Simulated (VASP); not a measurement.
# Pb (R-3m) in VASP: notebook

Runs on Pb. Level: PBEsol. Tasks: single point.

All numbers are computed with VASP 6.6.1; they aren't measurements. Logs are shortened: lines on timing, memory, paths and dates and some standing lists are left out, and cuts for length are marked.

## 1. The crystal as given

The structure is trigonal, space group R-3m (No. 166). The conventional cell has a = 4.631 Å, b = 4.631 Å, c = 5.197 Å, α = 90.00°, β = 90.00°, γ = 120.00°. Around Pb (site symmetry -3m) lie 6 Pb at 3.19 Å.

The cell was built by a generator and needn't be a form met in nature.

## 2. Single point, PBEsol

INCAR

```
PREC = Accurate ; ENCUT = 520
EDIFF = 1E-7 ; ISMEAR = 0
SIGMA = 0.1 ; LREAL = False
LASPH = True ; NELM = 100
ALGO = Fast ; ISIF = 2
LWAVE = False ; LCHARG = False
GGA = PS ; NBANDS = 13
```

KPOINTS

```
regular mesh
0
Gamma
  18 18 18
```

POSCAR

```
Pb
1.0
    2.3157110336      1.3369763886      1.7324636753
   -2.3157110336      1.3369763886      1.7324636753
    0.0000000000     -2.6739527772      1.7324636753
Pb
1
Direct
    0.5000000000      0.5000000000      0.5000000000
```

Potentials or basis: VASP PAW PBE potentials, release 64 (Pb_d).

On the command line:

```sh
$ cat potpaw_PBE.64/Pb_d/POTCAR > POTCAR
$ mpirun -np 1 vasp_std > vasp.out
```

OUTCAR:

```text
PREC = Accurate
   ENCUT = 520
   EDIFF = 1E-7
   ISMEAR = 0
   LREAL = False
   LASPH = True
   NELM = 100
   ISIF = 2
   GGA = PS

 ion  position               nearest neighbor table
   1  0.500  0.500  0.500-

  LATTYP: Found a trigonal (rhomboedric) cell.
 ALAT       =     3.1861346238
 COS(alpha) =    -0.0565023838

  Lattice vectors:

 A1 = (   2.3157110336,   1.3369763886,   1.7324636753)
 A2 = (  -2.3157110336,   1.3369763886,   1.7324636753)
 A3 = (   0.0000000000,  -2.6739527772,   1.7324636753)

Analysis of symmetry for initial positions (statically):
=====================================================================
 Subroutine PRICEL returns:
 Original cell was already a primitive cell.

 Routine SETGRP: Setting up the symmetry group for a
 trigonal (rhombohedral) supercell.

 Subroutine GETGRP returns: Found 12 space group operations
 (whereof 12 operations were pure point group operations)
 out of a pool of 12 trial point group operations.

The static configuration has the point symmetry D_3d.

Analysis of symmetry for dynamics (positions and initial velocities):
=====================================================================
 Subroutine PRICEL returns:
 Original cell was already a primitive cell.

 Routine SETGRP: Setting up the symmetry group for a
 trigonal (rhombohedral) supercell.

 Subroutine GETGRP returns: Found 12 space group operations
 (whereof 12 operations were pure point group operations)
 out of a pool of 12 trial point group operations.

The dynamic configuration has the point symmetry D_3d.

 Subroutine INISYM returns: Found 12 space group operations
 (whereof 12 operations are pure point group operations),
 and found     1 'primitive' translations

----------------------------------------------------------------------------------------

                                     Primitive cell

  volume of cell :      32.1828

  direct lattice vectors                    reciprocal lattice vectors
     2.315711034  1.336976389  1.732463675     0.215916404  0.124659394  0.192404226
    -2.315711034  1.336976389  1.732463675    -0.215916404  0.124659394  0.192404226
     0.000000000 -2.673952777  1.732463675     0.000000000 -0.249318788  0.192404226

  length of vectors
     3.186134624  3.186134624  3.186134624     0.314927364  0.314927364  0.314927364

  position of ions in fractional coordinates (direct lattice)
     0.500000000  0.500000000  0.500000000

  ion indices of the primitive-cell ions
   primitive index   ion index
                 1           1

----------------------------------------------------------------------------------------

 KPOINTS: regular mesh

Automatic generation of k-mesh.
 Grid dimensions read from file:
 generate k-points for:   18   18   18

 Generating k-lattice:

  Cartesian coordinates                     Fractional coordinates (reciprocal lattice)
     0.011995356  0.006925522  0.010689124     0.055555556  0.000000000  0.000000000
    -0.011995356  0.006925522  0.010689124     0.000000000  0.055555556  0.000000000
     0.000000000 -0.013851044  0.010689124     0.000000000  0.000000000  0.055555556

  Length of vectors
     0.017495965  0.017495965  0.017495965

  Shift w.r.t. Gamma in fractional coordinates (k-lattice)
     0.000000000  0.000000000  0.000000000

 Subroutine IBZKPT returns following result:
 ===========================================

 Found    580 irreducible k-points:

 Following reciprocal coordinates:
            Coordinates               Weight
  0.000000  0.000000  0.000000      1.000000
  0.055556 -0.000000  0.000000      6.000000
  0.111111 -0.000000  0.000000      6.000000
  0.166667  0.000000  0.000000      6.000000
  0.222222  0.000000  0.000000      6.000000
  0.277778  0.000000  0.000000      6.000000
[... 16 lines left out ...]
 -0.277778  0.055556 -0.000000     12.000000
 -0.222222  0.055556 -0.000000     12.000000
 [... further k-points ...]
   k-points           NKPTS =    580   k-points in BZ     NKDIM =    580   number of bands    NBANDS=     13
   number of dos      NEDOS =    301   number of ions     NIONS =      1
   total plane-waves  NPLWV =  13824
   dimension x,y,z NGX =    24 NGY =   24 NGZ =   24
   dimension x,y,z NGXF=    48 NGYF=   48 NGZF=   48
   ions per type =               1
   NGX,Y,Z   is equivalent  to a cutoff of  12.52, 12.52, 12.52 a.u.
   NGXF,Y,Z  is equivalent  to a cutoff of  25.05, 25.05, 25.05 a.u.
 SYSTEM =  unknown system
   PREC   = accura    normal or accurate (medium, high low for compatibility)
   ISTART =      0    job   : 0-new  1-cont  2-samecut
   ICHARG =      2    charge: 1-file 2-atom 10-const
   ISPIN  =      1    spin polarized calculation?
   LNONCOLLINEAR =      F non collinear calculations
   LSORBIT =      F    spin-orbit coupling
   LASPH  =      T    aspherical Exc in radial PAW
   ENCUT  =  520.0 eV  38.22 Ry    6.18 a.u.   5.92  5.92  5.92*2*pi/ulx,y,z
   NELM   =    100;   NELMIN=  2; NELMDL= -5     # of ELM steps
   EDIFF  = 0.1E-06   stopping-criterion for ELM
   LREAL  =      F    real-space projection
   EDIFFG = 0.1E-05   stopping-criterion for IOM
   NSW    =      0    number of steps for IOM
   IBRION =     -1    ionic relax: 0-MD 1-quasi-New 2-CG
   NFREE  =      0    steps in history (QN), initial steepest desc. (CG)
   ISIF   =      2    stress and relaxation
   ISYM   =      2    0-nonsym 1-usesym 2-fastsym
   POTIM  = 0.5000    time-step for ionic-motion
   TEBEG  =    0.0;   TEEND  =   0.0 temperature during run
   PSTRESS=    0.0 pullay stress
   NELECT =      14.0000    total number of electrons
   NUPDOWN=      -1.0000    fix difference up-down
   EMIN   =  10.00;   EMAX   =-10.00  energy-range for DOS
   EFERMI =   0.00;   METHOD = LEGACY
   ISMEAR =     0;   SIGMA  =   0.10  broadening in eV -4-tet -1-fermi 0-gaus
   EFERMI_NEDOS =   21; number of points for ismear=-14 and -15
   IALGO  =     68    algorithm
   IMIX   =      4    mixing-type and parameters
     AMIX     =   0.40;   BMIX     =  1.00
     AMIX_MAG =   1.60;   BMIX_MAG =  1.00
  volume/ion in A,a.u.               =      32.18       217.18
  Fermi-wavevector in a.u.,A,eV,Ry     =   1.240442  2.344095 20.935224  1.538696
  Thomas-Fermi vector in A             =   2.374882
   LORBIT       =      0    0 simple, 1 ext, 2 COOP (PROOUT), +10 PAW based schemes
   GGA     = PS    functional components
   LHFCALC =     F    Hartree Fock is set to
   AEXX    =    0.0000 exact exchange contribution
   IVDW    =     0    specifies the selected vdW correction
   LEPSILON=     F    determine dielectric tensor
   LRPA    =     F    only Hartree local field effects (RPA)
 non-spin polarized calculation
 RMM-DIIS sequential band-by-band and
 Gauss-broadening in eV      SIGMA  =   0.10
  energy-cutoff  :      520.00
  volume of cell :       32.18
 maximum number of plane-waves:       882
   NGX = 11   NGY = 11   NGZ = 11

 number of electron      14.0000003 magnetization

 Free energy of the ion-electron system (eV)
  ---------------------------------------------------
  ext. energy  EPLUGINS =         0.00000000
  ---------------------------------------------------
  free energy    TOTEN  =        -3.80360219 eV

  energy without entropy =       -3.80028210  energy(sigma->0) =       -3.80194215

 E-fermi :   6.2262     XC(G=0):  -9.9655

 val. band max:        6.2252495538   @ k =  -0.3889   0.3333   0.1111
 cond. band min:       6.2276833545   @ k =  -0.4444   0.4444   0.4444
 fundamental gap:      0.0024338007
 Fermi energy:         6.2261914479

 k-point     1 :       0.0000    0.0000    0.0000
  band No.  band energies     occupation
      1     -10.9807      2.00000
      2     -10.9807      2.00000
      3     -10.3484      2.00000
      4     -10.3256      2.00000
      5     -10.3256      2.00000
      6      -5.2841      2.00000
      7      11.1516      0.00000
      8      11.4578      0.00000
      9      11.4578      0.00000
     10      14.3526      0.00000
     11      15.8136      0.00000
     12      15.8136      0.00000
     13      23.3518      0.00000

 k-point     2 :       0.0556   -0.0000    0.0000
  band No.  band energies     occupation
      1     -10.9796      2.00000
      2     -10.9661      2.00000
      3     -10.3519      2.00000
      4     -10.3308      2.00000
      5     -10.3269      2.00000
      6      -5.2385      2.00000
      7      10.6559      0.00000
      8      11.3392      0.00000
      9      11.5087      0.00000
     10      14.6301      0.00000
     11      15.8393      0.00000
     12      16.2996      0.00000
     13      23.2008      0.00000

 k-point     3 :       0.1111   -0.0000    0.0000
  band No.  band energies     occupation
      1     -10.9766      2.00000
      2     -10.9245      2.00000
      3     -10.3644      2.00000
      4     -10.3459      2.00000
      5     -10.3284      2.00000
      6      -5.1015      2.00000
      7       9.3684      0.00000
      8      11.4678      0.00000
      9      11.6587      0.00000
     10      14.9157      0.00000
     11      15.9167      0.00000
     12      17.6187      0.00000
     13      22.6802      0.00000
[... 305 lines left out ...]
 k-point    23 :      -0.2778    0.0556   -0.0000
  band No.  band energies     occupation
      1     -10.9496      2.00000
      2     -10.6994      2.00000
      3     -10.4458      2.00000
      4     -10.4297      2.00000
      5     -10.3293      2.00000
      6      -4.1359      2.00000
      7       5.3393      2.00000
      8      12.1177      0.00000
      9      12.5550      0.00000
     10      15.8535      0.00000
     11      16.5497      0.00000
     12      19.2750      0.00000
     13      20.4420      0.00000

 k-point    24 :      -0.2222    0.0556   -0.0000
  band No.  band energies     occupation
      1     -10.9556      2.00000
      2     -10.7786      2.00000
      3     -10.4175      2.00000
      4     -10.4001      2.00000
      5     -10.3315      2.00000
      6      -4.5294      2.00000
      7       6.6670      0.00000
      8      11.6880      0.00000
      9      12.1840      0.00000
     10      15.5910      0.00000
     11      16.4147      0.00000
     12      20.0346      0.00000
     13      21.1026      0.00000

 [... further k-points ...]

------------------------ aborting loop because EDIFF is reached ----------------------------------------

  FORCE on cell =-STRESS in cart. coord.  units (eV):
  Direction    XX          YY          ZZ          XY          YZ          ZX
  --------------------------------------------------------------------------------------
  -------------------------------------------------------------------------------------
  Total       -0.0144280     -0.0144280     -0.0091412      0.0000000      0.0000000     -0.0000000
  in kB       -0.7182782     -0.7182782     -0.4550850      0.0000000      0.0000000     -0.0000000
  external PRESSURE =      -0.6305472 kB  Pullay stress =       0.0000000 kB

 VOLUME and BASIS-vectors are now :
 -----------------------------------------------------------------------------
  energy-cutoff  :      520.00
  volume of cell :       32.18
      direct lattice vectors                 reciprocal lattice vectors
     2.315711034  1.336976389  1.732463675     0.215916404  0.124659394  0.192404226
    -2.315711034  1.336976389  1.732463675    -0.215916404  0.124659394  0.192404226
     0.000000000 -2.673952777  1.732463675     0.000000000 -0.249318788  0.192404226

 POSITION                                       TOTAL-FORCE (eV/Angst)
 -----------------------------------------------------------------------------------
      0.00000      0.00000      2.59870         0.000000      0.000000      0.000000
 -----------------------------------------------------------------------------------
    total drift:                                0.000000      0.000000     -0.000000

  FREE ENERGIE OF THE ION-ELECTRON SYSTEM (eV)
  ---------------------------------------------------
  free  energy   TOTEN  =        -3.8036021940 eV

  energy  without entropy=       -3.8002821045  energy(sigma->0) =       -3.80194215
```

Run time: 56 s. Hardware: 1 thread of Intel Xeon 6975P-C (Granite Rapids), shared host; peak memory 0.32 GiB.

What came out:

* Free energy: -3.8036 eV
* Pressure: -0.1 GPa
* Band gap on the k mesh: none (metal or under the smearing width)

Caveat: the PAW data sets were made with another functional, which shifts forces and pressure a little.

## 3. Single point, PBEsol

INCAR

```
SYSTEM = Pb
PREC     = Accurate       ! precision mode
ENCUT    = 520            ! plane-wave cutoff, eV
EDIFF    = 1E-6           ! SCF threshold, eV
ISMEAR   = 0              ! smearing method
SIGMA    = 0.1            ! smearing width, eV
LREAL    = .False.        ! projectors in reciprocal space
LASPH    = .True.         ! aspherical terms in the spheres
NELM     = 100            ! most SCF steps
ALGO     = Normal         ! electronic algorithm
ISIF     = 2              ! what is computed and relaxed
LWAVE    = .False.        ! write WAVECAR
LCHARG   = .False.        ! write CHGCAR
GGA      = PS             ! functional
NBANDS   = 96             ! bands
```

KPOINTS

```
regular mesh
0
Gamma
  6 6 6
  0 0 0
```

POSCAR

```
Pb
1.0
    7.5220070164      0.0000000000      0.0000000000
    0.0000000000      7.5220070164      0.0000000000
    0.0000000000      0.0000000000      6.6939831340
Pb
12
Direct
    0.3481976731      0.3482620635      0.5000000000
    0.1518023269      0.8482620635      0.5000000000
    0.6518023269      0.6517379365      0.5000000000
    0.8481976731      0.1517379365      0.5000000000
    0.6517379365      0.3481976731      0.0000000000
    0.8482620635      0.8481976731      0.0000000000
    0.3482620635      0.6518023269      0.0000000000
    0.1517379365      0.1518023269      0.0000000000
    0.0000000000      0.5000000000      0.7500000000
    0.5000000000      0.0000000000      0.7500000000
    0.0000000000      0.5000000000      0.2500000000
    0.5000000000      0.0000000000      0.2500000000
```

Potentials or basis: VASP PAW PBE potentials, release 64 (Pb_d).

On the command line:

```sh
$ cat potpaw_PBE.64/Pb_d/POTCAR > POTCAR
$ mpirun -np 1 vasp_std > vasp.out
```

Wall time 16 min (1 thread of Intel Xeon 6975P-C (Granite Rapids), shared host); peak memory 1 GiB.

The run converged. Its results:

| Item | Value |
| --- | --- |
| Free energy | -46.6562 eV |
| Pressure | -0.1 GPa |
| Band gap on the k mesh | none (metal or under the smearing width) |

Levels at points of the mesh, in eV from the Fermi level:
| k point | band 82 | band 83 | band 84 | band 85 | band 86 | band 87 |
| --- | --- | --- | --- | --- | --- | --- |
| (0.00, 0.00, 0.00) | -0.95 | -0.95 | -0.92 | 0.19 | 0.19 | 0.50 |
| (0.50, 0.00, 0.00) | -1.07 | -0.90 | -0.90 | 0.17 | 0.17 | 1.34 |
| (0.50, 0.50, 0.00) | -0.01 | 0.51 | 0.51 | 1.14 | 1.14 | 1.16 |
| (0.00, 0.00, 0.50) | -0.36 | 0.53 | 0.53 | 0.53 | 0.53 | 1.33 |
| (0.50, 0.00, 0.50) | 0.06 | 0.06 | 0.06 | 0.67 | 0.67 | 0.67 |
| (0.50, 0.50, 0.50) | -0.52 | -0.52 | -0.52 | 0.04 | 0.04 | 0.04 |

Caveat: the PAW data sets were made with another functional, which shifts forces and pressure a little.

(Continued in part 2 of 2.)
